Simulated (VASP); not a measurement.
Runs of VASP 6.6.1 on W7S16 (a cell with a defect). The cell holds a defect, 23 atoms: a = 6.306 Å, b = 6.306 Å, c = 12.323 Å, α = 90.00°, β = 90.00°, γ = 120.00°. 

| task | level | potentials or basis | fixed moment (μB) | cell | k mesh | grid for exact exchange (PRECFOCK) | screening parameter | mesh quality | moment (μB) | largest force (eV/Å) |
| --- | --- | --- | --- | --- | --- | --- | --- | --- | --- | --- |
| single point | PBEsol | VASP PAW PBE potentials, release 64 (W_sv, S) | 1 | as given | 4 × 4 × 2 | - | - | not flagged | 1.00 | (b) |
| single point | PBEsol | VASP PAW PBE potentials, release 64 (W_sv, S) | 3 | as given | 3 × 3 × 2 | - | - | coarse | 3.00 | 0.70 |
| single point | LDA | VASP PAW LDA potentials, release 64 (W_sv, S) | 1 | as given | 3 × 3 × 2 | - | - | coarse | 1.00 | 0.19 |
| single point | HSE06 | VASP PAW PBE potentials, release 64 (W_sv, S) | 1 | as given | 2 × 2 × 2 | Fast | 0.2 1/A | coarse | 1.00 | 0.46 |
| relaxation of the atoms | PBEsol | VASP PAW PBE potentials, release 64 (W_sv, S) | 1 | atoms relaxed from: atoms moved at random, drawn with an rms of 0.05 Å | 3 × 3 × 2 | - | - | coarse | 1.00 | 0.03 |
| single point | PBEsol | VASP PAW PBE potentials, release 64 (W_sv, S) | - | as given | 3 × 3 × 2 | - | - | coarse | (a) | 0.16 |

Alike in all rows: spin collinear, ferromagnetic start; cutoff (eV) 350; smearing gaussian 0.03 eV.

Estimate the missing entries.

(a) 0.30; (b) 0.14.

Caveats: some runs use coarse meshes; the PAW data sets were made with another functional, which shifts forces and pressure a little (some runs); the total moment is fixed, so each spin has its own Fermi level (some runs).

Wall-clock times with 23 atoms in the input: LDA single point, 6.8 min; PBEsol single point (3 runs), 5 to 8.7 min each; HSE06 single point, 57 min; PBEsol relaxation, 1.9 h. They ran on 4 MPI ranks of Intel Xeon Platinum 8488C (Sapphire Rapids). Launch command: `mpirun -np 4 vasp_std > vasp.out`. Each time covers all that its run computed. The hosts were shared with other jobs.
